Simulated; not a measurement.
Here is a calculation.

input.yaml

```yaml
crystal:
  lattice:
    - [4.1681106533, 0.0, 0.0]
    - [-2.0840553266, 3.6096897115, 0.0]
    - [0.0, 0.0, 6.83999007]
  atoms:
    - { symbol: In, position: [0.3333333333, 0.6666666667, 0.00019625] }
    - { symbol: In, position: [0.6666666667, 0.3333333333, 0.50019625] }
    - { symbol: P, position: [0.3333333333, 0.6666666667, 0.37480475] }
    - { symbol: P, position: [0.6666666667, 0.3333333333, 0.87480475] }
kpoints:
  mp_grid: { grid: [7, 7, 4] }
scf:
  occupations: { method: fermi_dirac, width: 0.05 }
hamiltonian:
  xc: pbesol
  pseudopotentials: { kind: all_electron, lapw: { basis_error: 0.002 } }
output:
  forces: true
  stress: true
relax:
  f_tol: 0.01
  max_steps: 60
  cell: { p_target: 30 }
```

Potentials or basis: all-electron LAPW, scalar-relativistic.

Command:

```sh
$ dft run input.yaml --threads 2 --pin off --max-ram 8192MiB --backend cpu --events-out ev --progress --plain --runs-dir out
```

Q: Predict the relaxed cell.

A: a = 3.789 Å, b = 3.789 Å, c = 6.329 Å, α = 90.00°, β = 90.00°, γ = 120.00°.

Q: Predict the space group after relaxing (to 0.05 Å).

A: P6_3mc (No. 186).

Final structure:
```
CELL_PARAMETERS angstrom
3.78878 0.00000 0.00000
-1.89439 3.28118 0.00000
0.00000 0.00000 6.32883
ATOMIC_POSITIONS crystal
In 0.33333 0.66667 0.00299
In 0.66667 0.33333 0.50299
P 0.33333 0.66667 0.37201
P 0.66667 0.33333 0.87201
```

The PBEsol cell relaxation behind this (4 atoms in its input) needed 2.2 min (wall time) on 2 threads of Intel Xeon at 2.5 GHz (Skylake/Cascade Lake), with a peak memory of 0.43 GiB. The host was shared, and the program was a development build.
